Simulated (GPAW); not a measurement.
# LiCl (Fm-3m) in GPAW: notebook

Runs on LiCl. Level: PBEsol. Tasks: relaxation of cell and atoms.

All numbers are computed with GPAW 26.7.0; they aren't measurements. Logs are shortened: lines on timing, memory, paths and dates and some standing lists are left out, and cuts for length are marked. The log counts tension as positive stress, the text compression.

### 1 The structure

It takes space group Fm-3m (No. 225, cubic). The conventional cell has a = 5.130 Å, b = 5.130 Å, c = 5.130 Å, α = 90.00°, β = 90.00°, γ = 90.00°. Cl (site symmetry m-3m) has 6 Li at 2.56 Å as nearest neighbours. Around Li (site symmetry m-3m) lie 6 Cl at 2.56 Å.

### 2 Relaxation of cell and atoms, PBEsol

Input file run.py:

```python
from ase import Atoms
from ase.filters import FrechetCellFilter
from ase.io import write
from ase.optimize import BFGS
from gpaw import GPAW, PW, setup_paths

setup_paths.insert(0, '.')

atoms = Atoms(['Cl', 'Li'],
              cell=[[0.0, 2.56477, 2.56477],
                    [2.56477, 0.0, 2.56477],
                    [2.56477, 2.56477, 0.0]],
              scaled_positions=[[0.5, 0.5, 0.5],
                                [0.0, 0.0, 0.0]],
              pbc=True)

calc = GPAW(mode=PW(800),
            xc='PBEsol',
            kpts={'size': (9, 9, 9), 'gamma': True},
            occupations={'name': 'fermi-dirac', 'width': 0.05},
            nbands=11,
            convergence={'density': 1e-05, 'forces': 0.0001},
            maxiter=150,
            txt='gpaw.txt')
atoms.calc = calc
opt = BFGS(FrechetCellFilter(atoms), trajectory='relax.traj', logfile='-')
done = opt.run(fmax=0.02, steps=60)
calc.write('gs.gpw')
write('result.traj', atoms)
print('Converged:', done)
print('Cell:', atoms.cell.cellpar().round(4))
print('Volume:', round(atoms.get_volume(), 4))
print(atoms.get_scaled_positions().round(5))
```

Potentials or basis: PAW data sets generated in the run's folder for this functional, pw.

On the command line:

```bash
$ gpaw-setup -f PBEsol Cl Li
$ OMP_NUM_THREADS=1 python run.py
```

gpaw.txt:

```text
__  _  _
 | _ |_)|_||  |
 |__||  | ||/\| - 26.7.0

Input parameters:
  mode=PW(ecut=800.0),
  convergence={'density': 1e-05, 'forces': 0.0001},
  kpts=MonkhorstPack(size=(9, 9, 9), gamma=True),
  maxiter=150,
  nbands=11,
  occupations=Occupations(name='fermi-dirac', width=0.05),
  xc=XC(name='PBEsol')

Diagonalizing LCAO Hamiltonian
Converting LCAO to pw mode

               Cl

       Li

Atoms  # Å, Bohr magnetons
|   | symbol |        x |        y |        z |    initial magnetic moments |
|---|--------|----------|----------|----------|-----------------------------|
| 0 |     Cl | 2.564770 | 2.564770 | 2.564770 | ( 0.0000,  0.0000,  0.0000) |
| 1 |     Li | 0.000000 | 0.000000 | 0.000000 | ( 0.0000,  0.0000,  0.0000) |

Unit cell  # Å
| periodic |        x |        y |        z |  lengths |    angles |
|----------|----------|----------|----------|----------|-----------|
|      yes | 0.000000 | 2.564770 | 2.564770 | 3.627133 | 60.000000 |
|      yes | 2.564770 | 0.000000 | 2.564770 | 3.627133 | 60.000000 |
|      yes | 2.564770 | 2.564770 | 0.000000 | 3.627133 | 60.000000 |

Number of symmetries: 48
Symmetry operations  # r_c * U_cc + t_c -> r_c
|    | kind |            matrix            |
|----|------|------------------------------|
|  0 |  σ   |  1, 0, 0,  1, 0,-1,  1,-1, 0 |
|  1 |  C2  |  1, 0, 0,  1,-1, 0,  1, 0,-1 |
|  2 |  E   |  1, 0, 0,  0, 1, 0,  0, 0, 1 |
|  3 |  σ   |  1, 0, 0,  0, 0, 1,  0, 1, 0 |
|  4 |  C4  |  1, 0,-1,  1, 0, 0,  1,-1, 0 |
|  5 |  S6  |  1, 0,-1,  1,-1, 0,  1, 0, 0 |
|  6 |  σ   |  1, 0,-1,  0, 1,-1,  0, 0,-1 |
|  7 |  C3  |  1, 0,-1,  0, 0,-1,  0, 1,-1 |
|  8 |  S6  |  1,-1, 0,  1, 0, 0,  1, 0,-1 |
|  9 |  C4  |  1,-1, 0,  1, 0,-1,  1, 0, 0 |
| 10 |  C3  |  1,-1, 0,  0,-1, 1,  0,-1, 0 |
| 11 |  σ   |  1,-1, 0,  0,-1, 0,  0,-1, 1 |
| 12 |  σ   |  0, 1, 0,  1, 0, 0,  0, 0, 1 |
| 13 |  C4  |  0, 1, 0,  0, 1,-1, -1, 1, 0 |
[... 167 lines left out ...]
SCF iterations
|iter     | |      energy | eigst |  dens |force |
|---------|-|-------------|-------|-------|------|
|iter:   1| |   -7.608658 | -0.66 |       |      |
|iter:   2| |   -7.608355 | -2.58 | -1.34 |      |
|iter:   3| |   -7.611093c| -2.95 | -1.37 |      |
|iter:   4| |   -7.613178 | -4.02 | -1.92 |      |
|iter:   5| |   -7.613347c| -4.90 | -2.53 |      |
|iter:   6| |   -7.613357c| -5.94 | -3.14 |      |
|iter:   7| |   -7.613357c| -7.88c| -4.35 |      |
|iter:   8| |   -7.613357c| -8.41c| -5.19c|      |
|iter:   9| |   -7.613357c| -9.25c| -5.76c|-22.96c|

Converged in 9 steps
Energy contributions relative to reference atoms: (reference = -12737.140062)

Energy contributions:
  Kinetic:           7.049880
  Coulomb:          -7.650956
  Zero:              0.076037
  External:          0.000000
  Xc:               -7.088317
  Entropy:          -0.000000
  Spinorbit:         0.000000
  ----------------------------
  Free energy:      -7.613357
  Extrapolated:     -7.613357
[... 19 lines left out ...]
Gap: 6.125 eV
Transition (v -> c):
  (s=0, k=0, n=3, [0.00, 0.00, 0.00]) -> (s=0, k=0, n=4, [0.00, 0.00, 0.00])
No difference between direct/indirect transitions

Stress tensor  # eV/Ang^3
|        x |        y |        z |
|----------|----------|----------|
| 0.007317 | 0.000000 | 0.000000 |
| 0.000000 | 0.007317 | 0.000000 |
| 0.000000 | 0.000000 | 0.007317 |

Forces  # eV/Ang
|        x |        y |        z |
|----------|----------|----------|
|  0.00000 | -0.00000 | -0.00000 |  # Cl   0
| -0.00000 |  0.00000 |  0.00000 |  # Li   1

Interpolating wave functions to new cell

               Cl

       Li

Atoms  # Å, Bohr magnetons
|   | symbol |         x |        y |        z |    initial magnetic moments |
|---|--------|-----------|----------|----------|-----------------------------|
| 0 |     Cl |  2.562510 | 2.562510 | 2.562510 | ( 0.0000,  0.0000,  0.0000) |
| 1 |     Li | -0.000000 | 0.000000 | 0.000000 | ( 0.0000,  0.0000,  0.0000) |

Unit cell  # Å
| periodic |         x |         y |         z |  lengths |    angles |
|----------|-----------|-----------|-----------|----------|-----------|
|      yes | -0.000000 |  2.562510 |  2.562510 | 3.623936 | 60.000000 |
|      yes |  2.562510 | -0.000000 |  2.562510 | 3.623936 | 60.000000 |
|      yes |  2.562510 |  2.562510 | -0.000000 | 3.623936 | 60.000000 |

Number of symmetries: 48
Symmetry operations  # r_c * U_cc + t_c -> r_c
|    | kind |            matrix            |
|----|------|------------------------------|
|  0 |  σ   |  1, 0, 0,  1, 0,-1,  1,-1, 0 |
|  1 |  C2  |  1, 0, 0,  1,-1, 0,  1, 0,-1 |
|  2 |  E   |  1, 0, 0,  0, 1, 0,  0, 0, 1 |
|  3 |  σ   |  1, 0, 0,  0, 0, 1,  0, 1, 0 |
|  4 |  C4  |  1, 0,-1,  1, 0, 0,  1,-1, 0 |
|  5 |  S6  |  1, 0,-1,  1,-1, 0,  1, 0, 0 |
|  6 |  σ   |  1, 0,-1,  0, 1,-1,  0, 0,-1 |
|  7 |  C3  |  1, 0,-1,  0, 0,-1,  0, 1,-1 |
|  8 |  S6  |  1,-1, 0,  1, 0, 0,  1, 0,-1 |
|  9 |  C4  |  1,-1, 0,  1, 0,-1,  1, 0, 0 |
| 10 |  C3  |  1,-1, 0,  0,-1, 1,  0,-1, 0 |
| 11 |  σ   |  1,-1, 0,  0,-1, 0,  0,-1, 1 |
| 12 |  σ   |  0, 1, 0,  1, 0, 0,  0, 0, 1 |
| 13 |  C4  |  0, 1, 0,  0, 1,-1, -1, 1, 0 |
[... 211 lines left out ...]
Gap: 6.140 eV
Transition (v -> c):
  (s=0, k=0, n=3, [0.00, 0.00, 0.00]) -> (s=0, k=0, n=4, [0.00, 0.00, 0.00])
No difference between direct/indirect transitions

Stress tensor  # eV/Ang^3
|         x |         y |         z |
|-----------|-----------|-----------|
|  0.006819 | -0.000000 | -0.000000 |
| -0.000000 |  0.006819 | -0.000000 |
| -0.000000 | -0.000000 |  0.006819 |

Forces  # eV/Ang
|        x |       y |        z |
|----------|---------|----------|
| -0.00000 | 0.00000 |  0.00000 |  # Cl   0
|  0.00000 | 0.00000 | -0.00000 |  # Li   1

Interpolating wave functions to new cell

               Cl

       Li

Atoms  # Å, Bohr magnetons
|   | symbol |         x |        y |         z |    initial magnetic moments |
|---|--------|-----------|----------|-----------|-----------------------------|
| 0 |     Cl |  2.532867 | 2.532867 |  2.532867 | ( 0.0000,  0.0000,  0.0000) |
| 1 |     Li | -0.000000 | 0.000000 | -0.000000 | ( 0.0000,  0.0000,  0.0000) |

Unit cell  # Å
| periodic |        x |        y |        z |  lengths |    angles |
|----------|----------|----------|----------|----------|-----------|
|      yes | 0.000000 | 2.532867 | 2.532867 | 3.582015 | 60.000000 |
|      yes | 2.532867 | 0.000000 | 2.532867 | 3.582015 | 60.000000 |
|      yes | 2.532867 | 2.532867 | 0.000000 | 3.582015 | 60.000000 |

Number of symmetries: 48
Symmetry operations  # r_c * U_cc + t_c -> r_c
|    | kind |            matrix            |
|----|------|------------------------------|
|  0 |  σ   |  1, 0, 0,  1, 0,-1,  1,-1, 0 |
|  1 |  C2  |  1, 0, 0,  1,-1, 0,  1, 0,-1 |
|  2 |  E   |  1, 0, 0,  0, 1, 0,  0, 0, 1 |
|  3 |  σ   |  1, 0, 0,  0, 0, 1,  0, 1, 0 |
|  4 |  C4  |  1, 0,-1,  1, 0, 0,  1,-1, 0 |
|  5 |  S6  |  1, 0,-1,  1,-1, 0,  1, 0, 0 |
|  6 |  σ   |  1, 0,-1,  0, 1,-1,  0, 0,-1 |
|  7 |  C3  |  1, 0,-1,  0, 0,-1,  0, 1,-1 |
|  8 |  S6  |  1,-1, 0,  1, 0, 0,  1, 0,-1 |
|  9 |  C4  |  1,-1, 0,  1, 0,-1,  1, 0, 0 |
| 10 |  C3  |  1,-1, 0,  0,-1, 1,  0,-1, 0 |
| 11 |  σ   |  1,-1, 0,  0,-1, 0,  0,-1, 1 |
| 12 |  σ   |  0, 1, 0,  1, 0, 0,  0, 0, 1 |
| 13 |  C4  |  0, 1, 0,  0, 1,-1, -1, 1, 0 |
[... 167 lines left out ...]
SCF iterations
|iter     | |      energy | eigst |  dens |force |
|---------|-|-------------|-------|-------|------|
|iter:   1| |   -7.681321 | -1.27 |       |      |
|iter:   2| |   -7.669491 | -3.73 | -1.39 |      |
|iter:   3| |   -7.618464 | -2.29 | -1.44 |      |
|iter:   4| |   -7.617819 | -4.41 | -2.44 |      |
|iter:   5| |   -7.617647c| -4.69 | -2.73 |      |
|iter:   6| |   -7.617648c| -6.31 | -3.90 |      |
|iter:   7| |   -7.617648c| -7.70c| -4.57 |      |
|iter:   8| |   -7.617648c| -8.24c| -5.27c|      |
|iter:   9| |   -7.617648c| -8.89c| -6.18c|-23.79c|

Converged in 9 steps
Energy contributions relative to reference atoms: (reference = -12737.140062)

Energy contributions:
  Kinetic:           7.965530
  Coulomb:          -8.330060
  Zero:              0.075472
  External:          0.000000
  Xc:               -7.328589
  Entropy:           0.000000
  Spinorbit:         0.000000
  ----------------------------
  Free energy:      -7.617648
  Extrapolated:     -7.617648
[... 19 lines left out ...]
Gap: 6.342 eV
Transition (v -> c):
  (s=0, k=0, n=3, [0.00, 0.00, 0.00]) -> (s=0, k=0, n=4, [0.00, 0.00, 0.00])
No difference between direct/indirect transitions

Stress tensor  # eV/Ang^3
|         x |         y |         z |
|-----------|-----------|-----------|
| -0.000319 | -0.000000 |  0.000000 |
| -0.000000 | -0.000319 |  0.000000 |
|  0.000000 |  0.000000 | -0.000319 |

Forces  # eV/Ang
|        x |       y |       z |
|----------|---------|---------|
| -0.00000 | 0.00000 | 0.00000 |  # Cl   0
|  0.00000 | 0.00000 | 0.00000 |  # Li   1

# Writing to gs.gpw (mode='')
```

It took 35 s on 1 thread of Arm Neoverse V1, shared host; peak memory 0.18 GiB.

Results:

```
Free energy                            : -7.6176 eV
Relaxed volume                         : 16.25 Å³/atom
Relaxed cell                           : a = 3.582 Å, b = 3.582 Å, c = 3.582 Å, α = 60.00°, β = 60.00°, γ = 60.00°
Space group after relaxing (to 0.05 Å) : Fm-3m (No. 225)
Energy gained by relaxing              : 2.1 meV/atom
Ionic steps                            : 3
Pressure after relaxing                : 0.1 GPa
Band gap on the k mesh                 : 6.34 eV, direct
```

Step by step:
| step | energy change (eV) | largest force (eV/Å) | pressure (GPa) | volume (Å³) |
| --- | --- | --- | --- | --- |
| 1 | 0.0000 | 0.0000 | -1.17 | 33.74 |
| 2 | -0.0006 | 0.0000 | -1.09 | 33.65 |
| 3 | -0.0043 | 0.0000 | 0.05 | 32.50 |

Final structure:
```
CELL_PARAMETERS angstrom
0.00000 2.53287 2.53287
2.53287 0.00000 2.53287
2.53287 2.53287 0.00000
ATOMIC_POSITIONS crystal
Cl 0.50000 0.50000 0.50000
Li 0.00000 0.00000 0.00000
```

Caveat: the real-space grid changes only in steps as the cell moves; an odd mesh through Γ misses points on the zone boundary, where band edges often lie.

### 3 Relaxation of cell and atoms, PBEsol, target pressure 2 GPa, at which the enthalpy is minimised

Changes to run.py since step 2:

```diff
@@ -4,2 +4,3 @@
 from ase.optimize import BFGS
+from ase.units import GPa
 from gpaw import GPAW, PW, setup_paths
@@ -25,3 +26,3 @@
 atoms.calc = calc
-opt = BFGS(FrechetCellFilter(atoms), trajectory='relax.traj', logfile='-')
+opt = BFGS(FrechetCellFilter(atoms, scalar_pressure=2 * GPa), trajectory='relax.traj', logfile='-')
 done = opt.run(fmax=0.02, steps=60)
```

Potentials or basis: PAW data sets generated in the run's folder for this functional, pw.

On the command line:

```bash
$ gpaw-setup -f PBEsol Cl Li
$ OMP_NUM_THREADS=1 python run.py
```

Wall time 48 s (1 thread of Arm Neoverse V1, shared host); peak memory 0.2 GiB.

Results (log left out):

```
Free energy                                            : -7.6080 eV
Relaxed volume                                         : 15.48 Å³/atom
Relaxed cell                                           : a = 3.524 Å, b = 3.524 Å, c = 3.524 Å, α = 60.00°, β = 60.00°, γ = 60.00°
Space group after relaxing (to 0.05 Å)                 : Fm-3m (No. 225)
Energy change on relaxing (the enthalpy is what falls) : +2.7 meV/atom
Ionic steps                                            : 4
Pressure after relaxing                                : 2.0 GPa
Band gap on the k mesh                                 : 6.64 eV, direct
```

Step by step:
```
step  energy change (eV)  largest force (eV/Å)  pressure (GPa)  volume (Å³)
   1              0.0000                0.0000           -1.17        33.74
   2             -0.0016                0.0000           -0.95        33.50
   3              0.0090                0.0000            2.36        30.68
   4              0.0054                0.0000            1.97        30.95
```

Final structure:
```
Cl Li
1.0
     0.00000    2.49198    2.49198
     2.49198    0.00000    2.49198
     2.49198    2.49198    0.00000
Cl Li
1 1
Direct
  0.50000 0.50000 0.50000
  0.00000 0.00000 0.00000
```

Levels at points of the mesh, in eV from the valence-band top:
```csv
k point,band 2,band 3,band 4,band 5,band 6,band 7
"(0.00, 0.00, 0.00)",0.00,0.00,0.00,6.64,11.69,11.69
```

Caveat: the real-space grid changes only in steps as the cell moves; an odd mesh through Γ misses points on the zone boundary, where band edges often lie. PBEsol gaps usually lie below the measured ones, often by a third to a half.

(Part 1 of 2 ends here.)
